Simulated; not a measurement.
Defect calculation, host AlN

Theory: DFT PBE, scalar-relativistic, plane waves, PAW. Run with 420 eV cutoff, 3×3×3 k-mesh, Gaussian smearing of 0.01 eV, collinear spin in charge 0 alone.

Host crystal, relaxed:

```yaml
crystal:
  lattice:
    - [3.13021, 0.00000, 0.00000]
    - [-1.56510, 2.71084, 0.00000]
    - [0.00000, 0.00000, 5.01804]
  atoms:
    - { symbol: Al, position: [0.66667, 0.33333, 0.49923] }
    - { symbol: Al, position: [0.33333, 0.66667, 0.99923] }
    - { symbol: N, position: [0.66667, 0.33333, 0.88077] }
    - { symbol: N, position: [0.33333, 0.66667, 0.38077] }
```

Supercell of 48 atoms, rows in host cell vectors: 2 0 -1; -2 -2 -1; 0 2 -1. Atoms relax at the host's cell, keeping the symmetry that the supercell leaves at the site. The cell is small, so energies carry finite-size errors of tenths of an eV. The host's Kohn–Sham gap is 4.03 eV. Atoms are taken from and returned to the elements' standard states. Charged cells are corrected for image charges with the computed static dielectric tensor (mean 8.8) and aligned with the host's potential at far atoms (alignment terms reach 0.25 eV). No band-filling term is added, and the Fermi level counts from the host's valence band top.

Starting moments were lost in some runs.

The defect is an interstitial at (0.000, 0.000, 0.208) of the host cell.

| charge | E_f at the valence band top (eV) | over the neutral state (eV) | moment (μB) | largest move (Å) | atoms near the site |
| --- | --- | --- | --- | --- | --- |
| 0 | 1.41 | 0.00 | 0.00 | 0.39 | 3 Al at 1.87 Å, 6 N at 2.33 Å |
| -1 | 1.57 | 0.16 | 0.00 | 0.39 | 3 Al at 1.87 Å, 3 N at 2.32 Å, 3 N at 2.33 Å |

Among the charges computed the stable one is 0 at the valence band top, changing to -1 at 0.16 eV. In charge 0 the cell has partly filled bands: a level of the defect may be part filled, the carrier may sit in the host's bands, or levels may cross between the k points, so transitions that involve it are doubtful. Other sites of the defect weren't tried.

(1) Which element is it? Judge by the nearest distance in charge 0 and covalent radii.
A. Ta
B. Cl
C. Ru
D. S
E. F

Answers

(1) E. The nearest neighbour is Al at 1.87 Å, and the summed covalent radii with Al are 2.23 Å for Cl, 1.78 Å for F, 2.67 Å for Ru, 2.26 Å for S, 2.91 Å for Ta, so F fits best. Bonds can miss such sums by a tenth of an ångström or more.

Cost: 6 of the runs behind this took 1.9 to 80 s of wall time each (median 4.1 s), on 1 to 4 threads of AMD EPYC 9R45 (Zen 5) or Intel Xeon Gold 6455B (Sapphire Rapids), where recorded. Among them: PBE single point (48 atoms), 4.2 s on 4 threads; PBE relaxation (2 runs, 49 atoms), 20 to 80 s each on 4 threads. Launch command of the longest: `dft run input.yaml --threads 4 --pin off --max-ram 8192MiB --backend cpu --events-out ev --progress --plain --runs-dir out`. This isn't a like-for-like benchmark. Some machines were shared with other jobs. The program was a development build.
